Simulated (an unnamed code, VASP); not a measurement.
## ScHO2: VASP beside the unnamed code

INCAR

```
ALGO = Normal ; EDIFF = 1E-7
ENCUT = 520 ; GGA = PE
ISIF = 2 ; ISMEAR = -1
LASPH = True ; LCHARG = False
LREAL = False ; LWAVE = False
NBANDS = 34 ; NELM = 100
PREC = Accurate ; SIGMA = 0.05
```

File KPOINTS:

```
k-points
0
Gamma
  8 7 4
```

POSCAR

```
ScHO2
1.0
    3.4686290175      0.0000000000      0.0000000000
    0.6145777464      3.8850613257      0.0000000000
    1.0645828460      0.3501829650      7.2261867401
Sc O H
2 4 2
Direct
    0.4345550000      0.8068050000      0.3063680000
    0.5888210000      0.1878450000      0.6835640000
    0.9575560000      0.8478570000      0.1633240000
    0.0586020000      0.1593440000      0.8411560000
    0.7057740000      0.7049190000      0.5722970000
    0.2844590000      0.2920350000      0.4312430000
    0.0199170000      0.0308070000      0.9756270000
    0.0285710000      0.4724810000      0.4869340000
```

The input input.yaml:

```yaml
crystal:
  lattice:
    - [3.4686290175, 0.0, 0.0]
    - [0.6145777464, 3.8850613257, 0.0]
    - [1.064582846, 0.350182965, 7.2261867401]
  atoms:
    - { symbol: Sc, position: [0.434555, 0.806805, 0.306368] }
    - { symbol: Sc, position: [0.588821, 0.187845, 0.683564] }
    - { symbol: O, position: [0.957556, 0.847857, 0.163324] }
    - { symbol: O, position: [0.058602, 0.159344, 0.841156] }
    - { symbol: O, position: [0.705774, 0.704919, 0.572297] }
    - { symbol: O, position: [0.284459, 0.292035, 0.431243] }
    - { symbol: H, position: [0.019917, 0.030807, 0.975627] }
    - { symbol: H, position: [0.028571, 0.472481, 0.486934] }
hamiltonian:
  xc: pbe
  pseudopotentials: { kind: paw }
kpoints:
  mp_grid: { grid: [8, 7, 4] }
scf:
  occupations: { method: fermi_dirac, width: 0.05 }
output:
  forces: true
  stress: true
  eigenvalues: true
  write_density: true
  write_potential: true
  elf: true
  volumetric_format: npy
```

Change from the starting cell: volume scaled by 1.06.

Alike in both runs: task single point; functional PBE; k mesh 8 × 7 × 4; occupations fermi-dirac, width 0.05 eV; no spin polarisation.

|  | VASP | unnamed code |
| --- | --- | --- |
| version | VASP 6.6.1 | unnamed code |
| potentials or method | VASP PAW PBE potentials, release 64 (Sc_sv, O, H) | unnamed-code PAW |
| plane-wave cutoff (eV) | 520 | 420 |
| valence electrons in the cell | 48 | 48 |

VASP gave:

```
gap on the k mesh at the Fermi level (eV)       : 4.27
least direct gap on the mesh (eV)               : 4.31
pressure (GPa)                                  : -6.3
largest component of the traceless stress (GPa) : 0.81
rms of the force components (eV/Å)              : 0.177
```

**Question.** Which values does the unnamed code return?

**Answer.** gap on the k mesh at the Fermi level (eV): 4.28; least direct gap on the mesh (eV): 4.32; pressure (GPa): -6.8; largest component of the traceless stress (GPa): 0.98; rms of the force components (eV/Å): 0.209.

Atom by atom the forces differ by 0.035 eV/Å (rms over components).

Caveats: an odd mesh through Γ misses points on the zone boundary, where band edges often lie (VASP); odd divisions of the mesh miss points on the zone boundary, where band edges often lie, so the gap on the mesh can be too wide (unnamed code); the pressure holds a Pulay correction of +0.6 GPa for the finite cutoff (unnamed code).

How long it took:

|  | VASP | unnamed code |
| --- | --- | --- |
| wall time | not given | 8.8 s |
| run on | 1 core | 4 threads |
| processor | Intel Xeon Platinum 8488C (Sapphire Rapids) | Arm Neoverse V2 |
| launch command | `mpirun -np 1 vasp_std > vasp.out` | `dft run input.yaml --threads 4 --pin off --max-ram 10240MiB --backend cpu --events-out ev --progress --plain --runs-dir out` |

Each time is that of a single run on a shared host, so it is rough. A time includes anything else that the run computed. The unnamed code was a development build. These times show the scale of the cost.
